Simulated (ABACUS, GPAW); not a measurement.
This is a calculation of Li2S for ABACUS 3.10.1. Atoms were shifted at random by some hundredths of an Å from the given cell, which wasn't relaxed again for these runs. 

File INPUT:

```
INPUT_PARAMETERS
suffix              Li2S
calculation         scf
basis_type          pw
pseudo_dir          ./
symmetry            1
dft_functional      pbesol
ecutwfc             74
pseudo_rcut         7
nspin               1
nbands              10
ks_solver           dav
smearing_method     fd
smearing_sigma      0.00367493
scf_thr             1e-08
scf_nmax            100
mixing_type         broyden
mixing_beta         0.7
cal_force           1
cal_stress          1
kpar                4
```

STRU

```
ATOMIC_SPECIES
S 32.0600 S.upf
Li 6.9400 Li.upf

LATTICE_CONSTANT
1.8897261246

LATTICE_VECTORS
0.0000000000 2.8445000000 2.8445000000
2.8445000000 0.0000000000 2.8445000000
2.8445000000 2.8445000000 0.0000000000

ATOMIC_POSITIONS
Direct

S
0.0
1
0.0003060000 -0.0040200000 0.0157190000 1 1 1

Li
0.0
2
0.7373520000 0.7486700000 0.7492460000 1 1 1
0.2484760000 0.2582590000 0.2447940000 1 1 1
```

Contents of KPT:

```
K_POINTS
0
Gamma
8 8 8 0 0 0
```

Potentials or basis: PseudoDojo NC SR 0.4.1 PBEsol standard, plane waves.

Run with:

```console
$ OMP_NUM_THREADS=1 mpirun -np 4 abacus > log
```

**Question.** What does the same run look like in GPAW 26.7.0 (ASE script)? Potentials or basis there: PAW data sets generated for this functional, cutoff 800 eV.

**Answer.** As run (cutoffs and basis follow the program's own potentials, and thresholds, step limits or extra output files can differ):

run.py

```python
from ase import Atoms
from ase.dft.bandgap import bandgap
from ase.io import write
from ase.units import GPa
from gpaw import GPAW, PW, setup_paths

setup_paths.insert(0, '.')

atoms = Atoms(['S', 'Li', 'Li'],
              cell=[[0.0, 2.8445, 2.8445],
                    [2.8445, 0.0, 2.8445],
                    [2.8445, 2.8445, 0.0]],
              scaled_positions=[[0.000306, -0.00402, 0.015719],
                                [0.737352, 0.74867, 0.749246],
                                [0.248476, 0.258259, 0.244794]],
              pbc=True)

calc = GPAW(mode=PW(800),
            xc='PBEsol',
            kpts={'size': (8, 8, 8), 'gamma': True},
            occupations={'name': 'fermi-dirac', 'width': 0.05},
            nbands=12,
            convergence={'density': 1e-05, 'energy': 1e-05},
            maxiter=150,
            txt='gpaw.txt')
atoms.calc = calc
energy = atoms.get_potential_energy()
forces = atoms.get_forces()
stress = atoms.get_stress()
calc.write('gs.gpw')
write('result.traj', atoms)
print(f'Energy: {energy:.6f} eV')
print('Forces (eV/A):')
print(forces.round(4))
print('Stress (GPa):', (stress / GPa).round(3))
print('Fermi level:', round(calc.get_fermi_level(), 4), 'eV')
print(f'Gap: {bandgap(calc)[0]:.4f} eV, direct: {bandgap(calc, direct=True)[0]:.4f} eV')
```

Potentials or basis: PAW data sets generated in the run's folder for this functional, pw.

Run with:

```console
$ gpaw-setup -f PBEsol Li S
$ OMP_NUM_THREADS=1 python run.py
```

Both were run:

|  | ABACUS | GPAW |
| --- | --- | --- |
| Pressure | -0.6 GPa | -0.4 GPa |
| Largest force | 0.284 eV/Å | 0.288 eV/Å |
| Energy over the undisturbed cell | 5.0 meV/atom | 5.1 meV/atom |

The potentials hold 12 and 8 valence electrons a cell.

Pressure is positive in compression.

Wall times with 3 atoms in the input: PBEsol single point in GPAW, 99 s on one thread of Arm Neoverse V2. The hosts were shared with other jobs.
